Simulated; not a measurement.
Calculated with an electronic-structure code: KRb₂InF₆, single run

Launch command:

```bash
dft run input.yaml --threads 1 --pin off --max-ram 2560MiB --backend cpu --events-out ev --progress --plain --runs-dir out
```

input.yaml:

```yaml
crystal:
  lattice:
    - [-3.18967285, 3.18967285, 4.52079538]
    - [3.18967285, -3.18967285, 4.52079538]
    - [3.18967285, 3.18967285, -4.52079538]
  atoms:
    - { symbol: In, position: [0.0, 0.0, 0.0] }
    - { symbol: K, position: [0.5, 0.5, 0.0] }
    - { symbol: Rb, position: [0.75, 0.25, 0.5] }
    - { symbol: Rb, position: [0.25, 0.75, 0.5] }
    - { symbol: F, position: [0.261, 0.807, 0.068] }
    - { symbol: F, position: [0.807, 0.739, 0.546] }
    - { symbol: F, position: [0.739, 0.193, 0.932] }
    - { symbol: F, position: [0.193, 0.261, 0.454] }
    - { symbol: F, position: [0.214, 0.214, 0.0] }
    - { symbol: F, position: [0.786, 0.786, 0.0] }
  symmetry: { tolerance: 0.0003 }
kpoints:
  mp_grid: { grid: [4, 4, 4], shift: [0, 0, 0] }
magnetization:
  spin_polarized: false
scf:
  occupations: { method: methfessel_paxton, width: 1.0 }
  max_iter: 75
hamiltonian:
  pseudopotentials: { kind: paw }
  xc: r2scan
basis:
  ecutwfc: 500
output:
  forces: true
  stress: true
  eigenvalues: true
```

Origin of the cell: a database entry, scaled a little.

Output (shortened):

```
band count auto-derived: 57 (N_el = 82.0; filled up to band 41; 51 by the electrons, moments and atoms)
Pseudopotentials: kind: paw
Pseudopotential: In, paw, valence charge 13, recommended cutoff 500 eV (meta_gga), In.paw
Pseudopotential: K, paw, valence charge 9, recommended cutoff 500 eV (meta_gga), K.paw
Pseudopotential: Rb, paw, valence charge 9, recommended cutoff 500 eV (meta_gga), Rb.paw
Pseudopotential: F, paw, valence charge 7, recommended cutoff 500 eV (meta_gga), F.paw
Functional definition: r2SCAN
  exchange = r2scan_x(k0 = k0, k1 = k1, a1 = a1)
  correlation = r2scan_c
Crystal: 10 atoms, lattice volume = 183.979 Å³
Basis set: ecut = 500 eV, 4645 PW (Γ), exchange–correlation on 192×192×192 points (64 copies of the dense FFT grid, shifted against one another)
[… 16 lines left out …]
Initial density: superposition of atomic densities (neutral atoms: chi_scale 0, normalization atom), corrected by the library's trained network
Functional: x = r2scan, c = r2scan; τ floored in thin density (d = 2e-4 eV/Å³)
SCF iter   1: F=—  HF=-18580.837221 eV  Δρ=8.30e-3  dr2=1.01e-1  dr2_τ=2.09e-1
SCF iter   2: F=—  HF=-18581.005035 eV  S|Δr|=    0.00e0  Δρ=3.89e-3  dr2=1.05e-2  dr2_τ=2.35e-3
SCF iter   3: F=—  HF=-18581.004816 eV  S|Δr|=    0.00e0  Δρ=1.41e-3  dr2=2.21e-3  dr2_τ=2.91e-4
SCF iter   4: F=—  HF=-18581.004428 eV  S|Δr|=    0.00e0  Δρ=2.72e-4  dr2=6.75e-5  dr2_τ=1.14e-5
SCF iter   5: F=—  HF=-18581.004280 eV  S|Δr|=    0.00e0  Δρ=9.85e-5  dr2=1.04e-5  dr2_τ=1.72e-6
SCF iter   6: F=—  HF=-18581.004281 eV  S|Δr|=    0.00e0  Δρ=3.16e-5  dr2=1.09e-6  dr2_τ=2.06e-7
SCF iter   7: F=-18581.004281 eV  HF=-18581.004281 eV  S|Δr|=    0.00e0  Δρ=7.15e-6  dr2=4.91e-8  dr2_τ=1.24e-8
SCF 1 converged in 7 iterations: F = -18581.004281 eV  dr2 = 4.91e-8
SCF converged after 7 iterations
Stability not checked: this state was not tested for a lower state beside it, because cold or Methfessel-Paxton smearing, or corrected tetrahedra, fill the levels in a way that the test cannot read (fill_not_monotonic; […]
Free energy (F): -18581.004281 eV
Harris-Foulkes:  -18581.004281 eV  (|F-HF|=1.21e-7)
Internal energy: -18581.004330 eV  (E = F + TS)
E sigma→0 (E₀):  -18581.004293 eV
[… 26 lines left out …]
  atom   6  F     -0.325274    -0.131955     0.000000
  atom   7  F      0.131955    -0.325274    -0.000000
  atom   8  F      0.325274     0.131955     0.000000
  atom   9  F      0.000000     0.000000     2.425932
  atom  10  F      0.000000    -0.000000    -2.425932
  max |Σ_I F_I| component: 0.0 eV/Å
--- Stress (GPa, compression-positive) ---
        1.866915       0.000001       0.000000
       -0.000001       1.866915       0.000000
        0.000000       0.000000       6.949465
  P = ⅓ Tr σ = 3.5611 GPa (35.611 kbar)
```

Why shouldn't this run be trusted?

It holds a smearing of electronvolts: `scf.occupations` typed as { method: methfessel_paxton, width: 1.0 }. The run converged. It reached the result of a sound input all the same, in 7 SCF iterations against 7.

Time: 17 s on 1 thread of Arm Neoverse V2, with other jobs on the host, peak memory 0.97 GiB, from the program's own first density.
